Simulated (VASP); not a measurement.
# TlCl (Fm-3m) in VASP: notebook

One crystal, TlCl, is run at these levels: PBEsol, LDA; tasks: single point.

All numbers are computed with VASP 6.6.1; they aren't measurements. Logs are shortened: lines on timing, memory, paths and dates and some standing lists are left out, and cuts for length are marked.

## Step 1: The cell of the first run

Symmetry: Fm-3m, No. 225, cubic system. The conventional cell has a = 6.263 Å, b = 6.263 Å, c = 6.263 Å, α = 90.00°, β = 90.00°, γ = 90.00°. Tl (site symmetry m-3m) is surrounded by 6 Cl at 3.13 Å. Cl (site symmetry m-3m) has 6 Tl at 3.13 Å as nearest neighbours.

The cell comes from a database or a generator and needn't be the stable form of this composition.

## Step 2: Single point, PBEsol (volume scaled by 0.92)

Contents of INCAR:

```
SYSTEM = TlCl
ALGO     = Normal         ! electronic algorithm
EDIFF    = 1E-6           ! SCF threshold, eV
ENCUT    = 520            ! plane-wave cutoff, eV
GGA      = PS             ! functional
ISIF     = 2              ! what is computed and relaxed
ISMEAR   = -5             ! smearing method
LASPH    = .TRUE.         ! aspherical terms in the spheres
LCHARG   = .TRUE.         ! write CHGCAR
LELF     = .TRUE.         ! ELF
LREAL    = .FALSE.        ! projectors in reciprocal space
LVHAR    = .TRUE.       
LWAVE    = .FALSE.        ! write WAVECAR
NBANDS   = 17             ! bands
NELM     = 100            ! most SCF steps
PREC     = Accurate       ! precision mode
SIGMA    = 0.1            ! smearing width, eV
```

Contents of KPOINTS:

```
k-points
0
G
  7 7 7
  0 0 0
```

Contents of POSCAR:

```
TlCl
1.0
    0.0000000000      3.1312990989      3.1312990989
    3.1312990989      0.0000000000      3.1312990989
    3.1312990989      3.1312990989      0.0000000000
Tl Cl
1 1
Direct
    0.0000000000      0.0000000000      0.0000000000
    0.5000000000      0.5000000000      0.5000000000
```

Potentials or basis: VASP PAW PBE potentials, release 64 (Tl_d, Cl).

Run with:

```
> cat potpaw_PBE.64/Tl_d/POTCAR potpaw_PBE.64/Cl/POTCAR > POTCAR
> mpirun -np 1 vasp_std > vasp.out
```

OUTCAR:

```text
SYSTEM = TlCl
   EDIFF = 1E-6
   ENCUT = 520
   GGA = PS
   ISIF = 2
   ISMEAR = -5
   LASPH = .TRUE.
   LREAL = .FALSE.
   NELM = 100
   PREC = Accurate

 ion  position               nearest neighbor table
   1  0.000  0.000  0.000-   2 3.13   2 3.13   2 3.13   2 3.13   2 3.13   2 3.13
   2  0.500  0.500  0.500-   1 3.13   1 3.13   1 3.13   1 3.13   1 3.13   1 3.13

  LATTYP: Found a face centered cubic cell.
 ALAT       =     6.2625981978

  Lattice vectors:

 A1 = (   0.0000000000,   3.1312990989,   3.1312990989)
 A2 = (   3.1312990989,   0.0000000000,   3.1312990989)
 A3 = (   3.1312990989,   3.1312990989,   0.0000000000)

Analysis of symmetry for initial positions (statically):
=====================================================================
 Subroutine PRICEL returns:
 Original cell was already a primitive cell.

 Routine SETGRP: Setting up the symmetry group for a
 face centered cubic supercell.

 Subroutine GETGRP returns: Found 48 space group operations
 (whereof 48 operations were pure point group operations)
 out of a pool of 48 trial point group operations.

The static configuration has the point symmetry O_h .

Analysis of symmetry for dynamics (positions and initial velocities):
=====================================================================
 Subroutine PRICEL returns:
 Original cell was already a primitive cell.

 Routine SETGRP: Setting up the symmetry group for a
 face centered cubic supercell.

 Subroutine GETGRP returns: Found 48 space group operations
 (whereof 48 operations were pure point group operations)
 out of a pool of 48 trial point group operations.

The dynamic configuration has the point symmetry O_h .

 Subroutine INISYM returns: Found 48 space group operations
 (whereof 48 operations are pure point group operations),
 and found     1 'primitive' translations

----------------------------------------------------------------------------------------

                                     Primitive cell

  volume of cell :      61.4050

  direct lattice vectors                    reciprocal lattice vectors
     0.000000000  3.131299099  3.131299099    -0.159678135  0.159678135  0.159678135
     3.131299099  0.000000000  3.131299099     0.159678135 -0.159678135  0.159678135
     3.131299099  3.131299099  0.000000000     0.159678135  0.159678135 -0.159678135

  length of vectors
     4.428325654  4.428325654  4.428325654     0.276570643  0.276570643  0.276570643

  position of ions in fractional coordinates (direct lattice)
     0.000000000  0.000000000  0.000000000
     0.500000000  0.500000000  0.500000000

  ion indices of the primitive-cell ions
   primitive index   ion index
                 1           1
                 2           2

----------------------------------------------------------------------------------------

 KPOINTS: k-points

Automatic generation of k-mesh.
 Grid dimensions read from file:
 generate k-points for:    7    7    7

 Generating k-lattice:

  Cartesian coordinates                     Fractional coordinates (reciprocal lattice)
    -0.022811162  0.022811162  0.022811162     0.142857143  0.000000000  0.000000000
     0.022811162 -0.022811162  0.022811162     0.000000000  0.142857143  0.000000000
     0.022811162  0.022811162 -0.022811162     0.000000000  0.000000000  0.142857143

  Length of vectors
     0.039510092  0.039510092  0.039510092

  Shift w.r.t. Gamma in fractional coordinates (k-lattice)
     0.000000000  0.000000000  0.000000000

 TETIRR: Found     58 inequivalent tetrahedra from     2058

 Subroutine IBZKPT returns following result:
 ===========================================

 Found     20 irreducible k-points:

 Following reciprocal coordinates:
            Coordinates               Weight
  0.000000  0.000000  0.000000      1.000000
  0.142857  0.000000  0.000000      8.000000
  0.285714  0.000000  0.000000      8.000000
  0.428571  0.000000  0.000000      8.000000
  0.142857  0.142857  0.000000      6.000000
  0.285714  0.142857  0.000000     24.000000
[... 12 lines left out ...]
 -0.428571  0.428571  0.142857     24.000000
 -0.285714  0.428571  0.142857     24.000000
   k-points           NKPTS =     20   k-points in BZ     NKDIM =     20   number of bands    NBANDS=     17
   number of dos      NEDOS =    301   number of ions     NIONS =      2
   total plane-waves  NPLWV =  46656
   dimension x,y,z NGX =    36 NGY =   36 NGZ =   36
   dimension x,y,z NGXF=    72 NGYF=   72 NGZF=   72
   ions per type =               1   1
   NGX,Y,Z   is equivalent  to a cutoff of  13.51, 13.51, 13.51 a.u.
   NGXF,Y,Z  is equivalent  to a cutoff of  27.03, 27.03, 27.03 a.u.
 SYSTEM =  TlCl
   PREC   = accura    normal or accurate (medium, high low for compatibility)
   ISTART =      0    job   : 0-new  1-cont  2-samecut
   ICHARG =      2    charge: 1-file 2-atom 10-const
   ISPIN  =      1    spin polarized calculation?
   LNONCOLLINEAR =      F non collinear calculations
   LSORBIT =      F    spin-orbit coupling
   LASPH  =      T    aspherical Exc in radial PAW
   ENCUT  =  520.0 eV  38.22 Ry    6.18 a.u.   8.23  8.23  8.23*2*pi/ulx,y,z
   NELM   =    100;   NELMIN=  2; NELMDL= -5     # of ELM steps
   EDIFF  = 0.1E-05   stopping-criterion for ELM
   LREAL  =      F    real-space projection
   EDIFFG = 0.1E-04   stopping-criterion for IOM
   NSW    =      0    number of steps for IOM
   IBRION =     -1    ionic relax: 0-MD 1-quasi-New 2-CG
   NFREE  =      0    steps in history (QN), initial steepest desc. (CG)
   ISIF   =      2    stress and relaxation
   ISYM   =      2    0-nonsym 1-usesym 2-fastsym
   POTIM  = 0.5000    time-step for ionic-motion
   TEBEG  =    0.0;   TEEND  =   0.0 temperature during run
   PSTRESS=    0.0 pullay stress
   NELECT =      20.0000    total number of electrons
   NUPDOWN=      -1.0000    fix difference up-down
   EMIN   =  10.00;   EMAX   =-10.00  energy-range for DOS
   EFERMI =   0.00;   METHOD = LEGACY
   ISMEAR =    -5;   SIGMA  =   0.10  broadening in eV -4-tet -1-fermi 0-gaus
   EFERMI_NEDOS =   21; number of points for ismear=-14 and -15
   IALGO  =     38    algorithm
   IMIX   =      4    mixing-type and parameters
     AMIX     =   0.40;   BMIX     =  1.00
     AMIX_MAG =   1.60;   BMIX_MAG =  1.00
  volume/ion in A,a.u.               =      30.70       207.19
  Fermi-wavevector in a.u.,A,eV,Ry     =   1.126377  2.128543 17.262041  1.268724
  Thomas-Fermi vector in A             =   2.263058
   LORBIT       =      0    0 simple, 1 ext, 2 COOP (PROOUT), +10 PAW based schemes
   GGA     = PS    functional components
   LHFCALC =     F    Hartree Fock is set to
   AEXX    =    0.0000 exact exchange contribution
   IVDW    =     0    specifies the selected vdW correction
   LEPSILON=     F    determine dielectric tensor
   LRPA    =     F    only Hartree local field effects (RPA)
 non-spin polarized calculation
 Fermi weights with tetrahedron method with Bloechl corrections
  energy-cutoff  :      520.00
  volume of cell :       61.40
 maximum number of plane-waves:      1673
 NGX is ok and might be reduce to    36
   NGX = 17   NGY = 17   NGZ = 17

 number of electron      20.0000001 magnetization

 Free energy of the ion-electron system (eV)
  ---------------------------------------------------
  ext. energy  EPLUGINS =         0.00000000
  ---------------------------------------------------
  free energy    TOTEN  =        -6.46645422 eV

  energy without entropy =       -6.46645422  energy(sigma->0) =       -6.46645422

 E-fermi :   2.3125     XC(G=0):  -8.7948

 val. band max:        2.2524266296   @ k =   0.4286   0.0000   0.0000
 cond. band min:       4.5906657607   @ k =   0.4286   0.0000   0.0000
 fundamental gap:      2.3382391311
 Fermi energy:         2.3125257095

 k-point     1 :       0.0000    0.0000    0.0000
  band No.  band energies     occupation
      1     -11.9615      2.00000
      2      -7.5270      2.00000
      3      -7.5270      2.00000
      4      -7.5270      2.00000
      5      -7.5070      2.00000
      6      -7.5070      2.00000
[... 9 lines left out ...]
     16      11.0381      0.00000
     17      12.4469      0.00000

 k-point     2 :       0.1429    0.0000    0.0000
  band No.  band energies     occupation
      1     -11.9204      2.00000
      2      -7.5276      2.00000
      3      -7.5259      2.00000
      4      -7.5259      2.00000
      5      -7.5093      2.00000
      6      -7.5093      2.00000
[... 9 lines left out ...]
     16      11.4650      0.00000
     17      13.6582      0.00000

 k-point     3 :       0.2857    0.0000    0.0000
  band No.  band energies     occupation
      1     -11.8249      2.00000
      2      -7.5493      2.00000
      3      -7.5493      2.00000
      4      -7.5309      2.00000
      5      -7.4882      2.00000
      6      -7.4882      2.00000
[... 9 lines left out ...]
     16      12.3802      0.00000
     17      15.2272      0.00000

 k-point     4 :       0.4286    0.0000    0.0000
  band No.  band energies     occupation
      1     -11.7451      2.00000
      2      -7.5700      2.00000
      3      -7.5700      2.00000
      4      -7.5361      2.00000
      5      -7.4690      2.00000
      6      -7.4690      2.00000
[... 9 lines left out ...]
     16      13.6401      0.00000
     17      14.2079      0.00000

 k-point     5 :       0.1429    0.1429    0.0000
  band No.  band energies     occupation
      1     -11.9102      2.00000
      2      -7.5337      2.00000
      3      -7.5264      2.00000
      4      -7.5138      2.00000
      5      -7.5138      2.00000
      6      -7.5009      2.00000
[... 9 lines left out ...]
     16      12.3482      0.00000
     17      13.0431      0.00000

 k-point     6 :       0.2857    0.1429    0.0000
  band No.  band energies     occupation
      1     -11.8412      2.00000
      2      -7.5380      2.00000
      3      -7.5328      2.00000
      4      -7.5204      2.00000
      5      -7.4960      2.00000
      6      -7.4829      2.00000
[... 9 lines left out ...]
     16      13.1426      0.00000
     17      14.5469      0.00000

 k-point     7 :       0.4286    0.1429    0.0000
  band No.  band energies     occupation
      1     -11.7633      2.00000
      2      -7.5440      2.00000
      3      -7.5430      2.00000
      4      -7.5286      2.00000
      5      -7.4751      2.00000
      6      -7.4654      2.00000
[... 9 lines left out ...]
     16      14.1462      0.00000
     17      14.4745      0.00000

 k-point     8 :      -0.4286    0.1429    0.0000
  band No.  band energies     occupation
      1     -11.7365      2.00000
      2      -7.5604      2.00000
      3      -7.5442      2.00000
      4      -7.5247      2.00000
      5      -7.4680      2.00000
      6      -7.4610      2.00000
[... 9 lines left out ...]
     16      13.5652      0.00000
     17      14.5152      0.00000
[... 123 lines left out ...]
      1     -11.7758      2.00000
      2      -7.5610      2.00000
      3      -7.4762      2.00000
      4      -7.4534      2.00000
      5      -7.4534      2.00000
      6      -7.3715      2.00000
[... 9 lines left out ...]
     16      14.8996      0.00000
     17      15.7483      0.00000

 k-point    16 :      -0.4286    0.4286    0.0000
  band No.  band energies     occupation
      1     -11.7616      2.00000
      2      -7.5537      2.00000
      3      -7.4882      2.00000
      4      -7.4582      2.00000
      5      -7.4525      2.00000
      6      -7.3628      2.00000
[... 9 lines left out ...]
     16      15.0088      0.00000
     17      15.3685      0.00000

 k-point    17 :       0.4286    0.2857    0.1429
  band No.  band energies     occupation
      1     -11.7884      2.00000
      2      -7.5343      2.00000
      3      -7.5279      2.00000
      4      -7.5159      2.00000
      5      -7.4822      2.00000
      6      -7.4578      2.00000
[... 9 lines left out ...]
     16      13.8517      0.00000
     17      14.4528      0.00000

 k-point    18 :      -0.4286    0.2857    0.1429
  band No.  band energies     occupation
      1     -11.7456      2.00000
      2      -7.5413      2.00000
      3      -7.5202      2.00000
      4      -7.5095      2.00000
      5      -7.4652      2.00000
      6      -7.4378      2.00000
[... 9 lines left out ...]
     16      14.2888      0.00000
     17      15.0043      0.00000

 k-point    19 :      -0.4286    0.4286    0.1429
  band No.  band energies     occupation
      1     -11.7567      2.00000
      2      -7.5425      2.00000
      3      -7.5059      2.00000
      4      -7.4744      2.00000
      5      -7.4535      2.00000
      6      -7.3890      2.00000
[... 9 lines left out ...]
     16      14.9413      0.00000
     17      15.6289      0.00000

 k-point    20 :      -0.2857    0.4286    0.1429
  band No.  band energies     occupation
      1     -11.7429      2.00000
      2      -7.5291      2.00000
      3      -7.5171      2.00000
      4      -7.4971      2.00000
      5      -7.4537      2.00000
      6      -7.3906      2.00000
[... 9 lines left out ...]
     16      15.2184      0.00000
     17      15.3782      0.00000

------------------------ aborting loop because EDIFF is reached ----------------------------------------

  FORCE on cell =-STRESS in cart. coord.  units (eV):
  Direction    XX          YY          ZZ          XY          YZ          ZX
  --------------------------------------------------------------------------------------
  -------------------------------------------------------------------------------------
  Total        0.3023212      0.3023212      0.3023212     -0.0000000     -0.0000000      0.0000000
  in kB        7.8881565      7.8881565      7.8881565     -0.0000000     -0.0000000      0.0000000
  external PRESSURE =       7.8881565 kB  Pullay stress =       0.0000000 kB

 VOLUME and BASIS-vectors are now :
 -----------------------------------------------------------------------------
  energy-cutoff  :      520.00
  volume of cell :       61.40
      direct lattice vectors                 reciprocal lattice vectors
     0.000000000  3.131299099  3.131299099    -0.159678135  0.159678135  0.159678135
     3.131299099  0.000000000  3.131299099     0.159678135 -0.159678135  0.159678135
     3.131299099  3.131299099  0.000000000     0.159678135  0.159678135 -0.159678135

 POSITION                                       TOTAL-FORCE (eV/Angst)
 -----------------------------------------------------------------------------------
      0.00000      0.00000      0.00000         0.000000      0.000000      0.000000
      3.13130      3.13130      3.13130        -0.000000     -0.000000     -0.000000
 -----------------------------------------------------------------------------------
    total drift:                                0.000000      0.000000      0.000000

  FREE ENERGIE OF THE ION-ELECTRON SYSTEM (eV)
  ---------------------------------------------------
  free  energy   TOTEN  =        -6.4664542180 eV

  energy  without entropy=       -6.4664542180  energy(sigma->0) =       -6.46645422
```

It took 20 s on 1 thread of Intel Xeon Platinum 8259CL at 2.50GHz (Skylake/Cascade Lake), shared host; peak memory 0.2 GiB.

Results:

* Free energy: -6.4665 eV
* Pressure: 0.8 GPa
* Band gap on the k mesh: 2.34 eV, direct

Caveat: the PAW data sets were made with another functional, which shifts forces and pressure a little; spin-orbit coupling is left out, which as a rule narrows the gap of such compounds by several tenths of an eV; an odd mesh through Γ misses points on the zone boundary, where band edges often lie.

## Step 3: Single point, LDA (volume scaled by 1.15)

Contents of INCAR:

```
SYSTEM = TlCl
PREC     = Accurate       ! precision mode
ENCUT    = 520            ! plane-wave cutoff, eV
EDIFF    = 1E-7           ! SCF threshold, eV
ISMEAR   = 1              ! smearing method
SIGMA    = 0.05           ! smearing width, eV
LREAL    = .FALSE.        ! projectors in reciprocal space
LASPH    = .TRUE.         ! aspherical terms in the spheres
NELM     = 100            ! most SCF steps
ALGO     = Normal         ! electronic algorithm
ISIF     = 2              ! what is computed and relaxed
LWAVE    = .FALSE.        ! write WAVECAR
LCHARG   = .FALSE.        ! write CHGCAR
GGA      = CA             ! functional
NBANDS   = 17             ! bands
```

Contents of KPOINTS:

```
regular mesh
0
G
  7 7 7
  0 0 0
```

Contents of POSCAR:

```
TlCl
1.0
    4.7702692000      0.0000000000      0.0000000000
    2.3851346000      4.1311743101      0.0000000000
    2.3851346000      1.3770581034      3.8949084919
Tl Cl
1 1
Direct
    0.0000000000      0.0000000000      0.0000000000
    0.5000000000      0.5000000000      0.5000000000
```

Potentials or basis: VASP PAW LDA potentials, release 64 (Tl_d, Cl).

Run with:

```
> cat potpaw_LDA.64/Tl_d/POTCAR potpaw_LDA.64/Cl/POTCAR > POTCAR
> mpirun -np 1 vasp_std > vasp.out
```

Run time: 15 s. Hardware: 1 thread of Intel Xeon 6975P-C (Granite Rapids), shared host; peak memory 0.17 GiB.

Results (log left out):

```yaml
Free_energy: -6.6855 eV
Pressure: -4.0 GPa
Band_gap_on_the_k_mesh: 2.76 eV, direct
```

Levels at points of the mesh, in eV from the valence-band top:
```tsv
k point	band 8	band 9	band 10	band 11	band 12	band 13
(0.00, 0.00, 0.00)	-1.11	-1.11	-1.11	6.48	6.48	6.48
```

Caveat: spin-orbit coupling is left out, which as a rule narrows the gap of such compounds by several tenths of an eV; an odd mesh through Γ misses points on the zone boundary, where band edges often lie.
